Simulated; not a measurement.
Runs of the program on RbAu. The structure is cubic, space group Pm-3m (No. 221). Conventional cell: a = 4.098 Å, b = 4.098 Å, c = 4.098 Å, α = 90.00°, β = 90.00°, γ = 90.00°. Around Au (site symmetry m-3m) lie 8 Rb at 3.55 Å. Rb (site symmetry m-3m) is surrounded by 8 Au at 3.55 Å.

```csv
level,potentials or basis,spin,k mesh,pressure (GPa)
PBEsol,"all-electron LAPW, scalar-relativistic",off,5 × 5 × 5,-0.9
PBEsol,"all-electron LAPW, inner shells corrected to Dirac's equation",off,7 × 7 × 7,-0.8
PBEsol,"all-electron LAPW, relativistic spinors","SOC, no magnetisation",5 × 5 × 5,-0.9
LDA,"all-electron LAPW, scalar-relativistic",off,7 × 7 × 7,(a)
PBEsol,"all-electron LAPW, non-relativistic",off,7 × 7 × 7,1.9
```

Alike in all rows: task band structure; cell as given; cutoff (eV) 131; smearing fermi-dirac 0.05 eV; basis error allowed 0.001 eV/atom.

Problem. Estimate the missing entries.

Solution. (a) -2.3.

Caveats: relativity is left out, which matters for the heavier elements (some runs).

Not every run made on this cell is shown here.

Run times: 5 timed runs behind this (inputs of 2 atoms) took 16 to 93 s of wall time each (median 17 s), on one thread of various Arm Neoverse and Intel Xeon processors. The hosts were shared, and the program was a development build.
